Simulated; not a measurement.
# SrCo2P2 (I4/mmm): further runs, part 2 of 2

The steps go on from the part before.

## 3. Single point, PBE, collinear spin, ferromagnetic start

The input, input.yaml:

```yaml
crystal:
  lattice:
    - [-1.897, 1.897, 5.805]
    - [1.897, -1.897, 5.805]
    - [1.897, 1.897, -5.805]
  atoms:
    - { symbol: Sr, position: [0.0, 0.0, 0.0] }
    - { symbol: Co, position: [0.25, 0.75, 0.5], spin: 2.0 }
    - { symbol: Co, position: [0.75, 0.25, 0.5], spin: 2.0 }
    - { symbol: P, position: [0.6475, 0.6475, 0.0] }
    - { symbol: P, position: [0.3525, 0.3525, 0.0] }
hamiltonian:
  xc: pbe
  pseudopotentials: { kind: paw }
magnetization:
  spin_polarized: true
kpoints:
  mp_grid: { grid: [10, 10, 10] }
scf:
  occupations: { method: gaussian, width: 0.013 }
output:
  forces: true
  stress: true
  eigenvalues: true
```

Potentials or basis: built-in PAW.

Launch:

```sh
$ dft run input.yaml --threads 2 --pin off --max-ram 5632MiB --backend cpu --events-out ev --progress --plain --runs-dir out
```

Standard output:

```text
Warning: RAYON_NUM_THREADS=2 ignored (pool sized by the plan → 2); use --threads N
basis.fft_grid_basis auto: the FFT boxes are laid along the combinations [[1, 0, 1], [0, 1, 1], [0, 0, 1]] of the cell's own vectors, 3.794, 3.794 and 6.395 Å long. The dense box has 27×27×45 points. Along the cell's own vectors, as sized, it would have 45×45×45, 2.78 times as many. Of the 16 symmetry operations that the crystal satisfies within crystal.symmetry.tolerance (time reversal apart; of a slab, those that keep its plane) the dense box along the cell's own vectors carries 16, and the one as laid loses 12 of those. basis.fft_grid_basis: typed keeps the cell's own vectors: state it where this run's energies or levels are differenced outside the engine with another run's, or held beside a run that keeps those vectors.
[... 85 lines left out ...]
  k-point 1 ↑: bands = ["-83.1022", "-83.0896", "-46.5304", "-46.5219", "-46.4638", "-46.4551", "-46.2232", "-46.2088", "-23.1754", "-5.2705", "-5.1832", "-5.1658", "-0.3199", "1.7075", "6.4411", "7.8175", "7.9167", "8.1213", "8.4520", "8.8072", "8.8646", "10.4755", "10.6059", "10.9642", "11.0580", "11.1919", "11.7922", "12.6409", "13.4733", "14.7211", "14.7326", "16.0319", "16.7730", "17.0518", "17.0871"]
  k-point 2 ↑: bands = ["-83.1005", "-83.0913", "-46.5327", "-46.5017", "-46.4845", "-46.4534", "-46.2212", "-46.2108", "-23.1631", "-5.2912", "-5.2480", "-5.2301", "0.1481", "1.6778", "6.7353", "7.4708", "7.6004", "8.1712", "8.2399", "8.8560", "9.0230", "10.3262", "10.5562", "10.7328", "10.7868", "10.7991", "11.9251", "12.2048", "12.7817", "14.1675", "15.7606", "16.1287", "16.6857", "17.0257", "17.2884"]
  k-point 101 ↓: bands = ["-82.6864", "-82.6723", "-46.0706", "-46.0706", "-45.9958", "-45.9958", "-45.9260", "-45.9097", "-23.1789", "-5.3290", "-5.1311", "-5.1311", "-0.0187", "1.0668", "6.7878", "7.9552", "8.1098", "8.1098", "8.9474", "8.9474", "9.2563", "10.5360", "11.2714", "11.4386", "11.7161", "11.7161", "12.2010", "12.2963", "13.6087", "14.3238", "14.3238", "15.4976", "17.0050", "17.5667", "17.9769"]
```

Run time: 9.7 s. Hardware: 2 threads of AMD EPYC 9R45 (Zen 5), shared host; peak memory 0.75 GiB.

Results:

```
Free energy            : -15312.0951 eV
Pressure               : -2.2 GPa
Largest force          : 0.630 eV/Å
Band gap on the k mesh : none (metal or under the smearing width)
Net moment             : 0.65 μB per cell
Absolute moment        : 0.76 μB per cell
Site moments           : Sr +0.00; Co +0.34; P -0.00 μB
```

Forces on the atoms (eV/Å):
```
Sr   0.000  0.000  0.000
Co   0.000  0.000  0.000
Co   0.000  0.000  0.000
P    0.000  0.000  0.630
P    0.000  0.000 -0.630
```

## 4. Single point, PBE, collinear spin, ferromagnetic start

Edit input.yaml of step 3 so:

```diff
@@ -19,3 +19,3 @@
 scf:
-  occupations: { method: gaussian, width: 0.013 }
+  occupations: { method: gaussian, width: 0.014 }
 output:
```

Potentials or basis: built-in PAW.

Launch:

```sh
$ dft run input.yaml --threads 2 --pin off --max-ram 5632MiB --backend cpu --events-out ev --progress --plain --runs-dir out
```

Standard output:

```text
Warning: RAYON_NUM_THREADS=2 ignored (pool sized by the plan → 2); use --threads N
basis.fft_grid_basis auto: the FFT boxes are laid along the combinations [[1, 0, 1], [0, 1, 1], [0, 0, 1]] of the cell's own vectors, 3.794, 3.794 and 6.395 Å long. The dense box has 27×27×45 points. Along the cell's own vectors, as sized, it would have 45×45×45, 2.78 times as many. Of the 16 symmetry operations that the crystal satisfies within crystal.symmetry.tolerance (time reversal apart; of a slab, those that keep its plane) the dense box along the cell's own vectors carries 16, and the one as laid loses 12 of those. basis.fft_grid_basis: typed keeps the cell's own vectors: state it where this run's energies or levels are differenced outside the engine with another run's, or held beside a run that keeps those vectors.
[... 85 lines left out ...]
  k-point 1 ↑: bands = ["-83.1022", "-83.0896", "-46.5305", "-46.5219", "-46.4638", "-46.4552", "-46.2232", "-46.2088", "-23.1755", "-5.2705", "-5.1832", "-5.1659", "-0.3199", "1.7075", "6.4411", "7.8175", "7.9167", "8.1213", "8.4520", "8.8072", "8.8646", "10.4755", "10.6060", "10.9642", "11.0579", "11.1918", "11.7922", "12.6408", "13.4733", "14.7211", "14.7326", "16.0319", "16.7730", "17.0518", "17.0871"]
  k-point 2 ↑: bands = ["-83.1005", "-83.0914", "-46.5327", "-46.5018", "-46.4845", "-46.4534", "-46.2212", "-46.2108", "-23.1631", "-5.2912", "-5.2481", "-5.2302", "0.1481", "1.6778", "6.7353", "7.4707", "7.6004", "8.1712", "8.2399", "8.8560", "9.0230", "10.3262", "10.5562", "10.7328", "10.7867", "10.7991", "11.9251", "12.2048", "12.7817", "14.1675", "15.7605", "16.1287", "16.6857", "17.0257", "17.2884"]
  k-point 101 ↓: bands = ["-82.6864", "-82.6723", "-46.0706", "-46.0706", "-45.9958", "-45.9958", "-45.9260", "-45.9098", "-23.1789", "-5.3290", "-5.1312", "-5.1312", "-0.0187", "1.0668", "6.7878", "7.9552", "8.1098", "8.1098", "8.9474", "8.9474", "9.2563", "10.5360", "11.2714", "11.4386", "11.7161", "11.7161", "12.2010", "12.2963", "13.6087", "14.3238", "14.3238", "15.4976", "17.0051", "17.5667", "17.9769"]
```

It took 9.8 s on 2 threads of AMD EPYC 9R45 (Zen 5), shared host; peak memory 0.75 GiB.

Results:

- Free energy: -15312.0951 eV
- Pressure: -2.2 GPa
- Largest force: 0.630 eV/Å
- Band gap on the k mesh: none (metal or under the smearing width)
- Net moment: 0.66 μB per cell
- Absolute moment: 0.76 μB per cell
- Site moments: Sr +0.00; Co +0.34; P -0.00 μB

Forces in eV/Å, atoms in the order of the input:
```
Sr   0.000  0.000  0.000
Co   0.000  0.000  0.000
Co   0.000  0.000  0.000
P    0.000  0.000  0.630
P    0.000  0.000 -0.630
```

Levels at points of the mesh, in eV from the Fermi level:
Spin up:
```csv
k point,band 25,band 26,band 27,band 28,band 29,band 30
"(0.00, 0.00, 0.00)",-0.75,-0.75,-0.58,0.81,2.05,2.05
"(0.00, 0.00, -0.50)",-1.41,-1.28,-1.28,-1.24,-0.18,-0.16
"(0.00, -0.50, 0.00)",-1.62,-1.42,0.46,0.61,0.67,1.47
"(-0.50, -0.50, -0.50)",-0.60,-0.60,-0.58,-0.15,1.36,2.07
```
Spin down:
```
              k point  band 23  band 24  band 25  band 26  band 27  band 28  band 29  band 30
   (0.00, 0.00, 0.00)    -1.27    -0.87    -0.56    -0.56     0.17     0.82     2.17     2.17
  (0.00, 0.00, -0.50)    -2.06    -1.35    -1.33    -1.11    -1.04    -1.04     0.39     0.41
  (0.00, -0.50, 0.00)    -1.76    -1.75    -1.33    -1.21     0.60     0.81     0.82     1.72
(-0.50, -0.50, -0.50)    -0.85    -0.69    -0.41    -0.41     0.07     0.17     1.48     2.20
```

## 5. Summary

```tsv
task	level	cell	smearing	gap on the mesh (eV)	pressure (GPa)	moment (μB)	largest force (eV/Å)
relaxation of cell and atoms	RPBE	relaxed	fermi-dirac 0.05 eV	-	0.0	0.88	-
single point	PBE	as given	gaussian 0.013 eV	none	-2.2	0.65	0.63
single point	PBE	as given	gaussian 0.014 eV	none	-2.2	0.66	0.63
```

Alike in all rows: potentials or basis built-in PAW; spin collinear, ferromagnetic start; k mesh 10 × 10 × 10; cutoff (eV) 420.

Caveats: the plane-wave basis is chosen anew once the cell has moved, so the energies of steps on either side of that aren't comparable (some runs); the PAW data sets come from PBE, with cores solved anew for the run's functional, which leaves a small shift of forces and pressure (some runs).

Total energies depend on the potentials used, so only differences within one code and one set of settings carry meaning.
